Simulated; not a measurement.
# GaP: a single-point run

Aim: a sound single-point run of GaP. The structure is shown as the input types it.

Program: an electronic-structure code. Level of theory: density functional or hybrid calculation with the settings of its input, plane waves (as first typed). These are calculated values, not measurements.

1 further run of the same task is left out (it didn't finish).

## (1) Starting point

It takes space group F-43m (No. 216, cubic). Conventional cell: a = 5.451 Å, b = 5.451 Å, c = 5.451 Å, α = 90.00°, β = 90.00°, γ = 90.00°. Around Ga (site symmetry -43m) lie 4 P at 2.36 Å. P (site symmetry -43m) has 4 Ga at 2.36 Å as nearest neighbours.

Structure file:

```xyz
2
Lattice="0.0000 2.7254 2.7254 2.7254 0.0000 2.7254 2.7254 2.7254 0.0000" Properties=species:S:1:pos:R:3 pbc="T T T"
Ga    0.0000    0.0000    0.0000
P     1.3627    1.3627    1.3627
```

## (2) The calculation

input.yaml reads:

```yaml
crystal:
  lattice:
    - [0.0, 2.725410193, 2.725410193]
    - [2.725410193, 0.0, 2.725410193]
    - [2.725410193, 2.725410193, 0.0]
  atoms:
    - { symbol: Ga, position: [0.0, 0.0, 0.0] }
    - { symbol: P, position: [0.25, 0.25, 0.25] }
kpoints:
  mp_grid: { grid: [6, 6, 6] }
hamiltonian:
  xc: pbesol
scf:
  occupations: { method: fixed }
  n_extra_bands: 4
  n_bands: 12
output:
  forces: true
  stress: true
  eigenvalues: true
```

Run with:

```console
$ dft run input.yaml --threads 4 --pin off --max-ram 3686MiB --backend cpu --events-out ev --progress --plain --runs-dir out
```

**Question.** How will this run end, and is anything wrong with its input?

Nothing was computed: the input was turned down at the start. The line that matters: «line 16 column 3: unknown field `n_bands`, expected one of max_iter, algorithm, n_extra_bands, self_checks, convergence, ...»

The suspect setting: scf.n_bands is 12. The key belongs to a different code's input format, or to another block.

What to do: delete scf.n_bands.
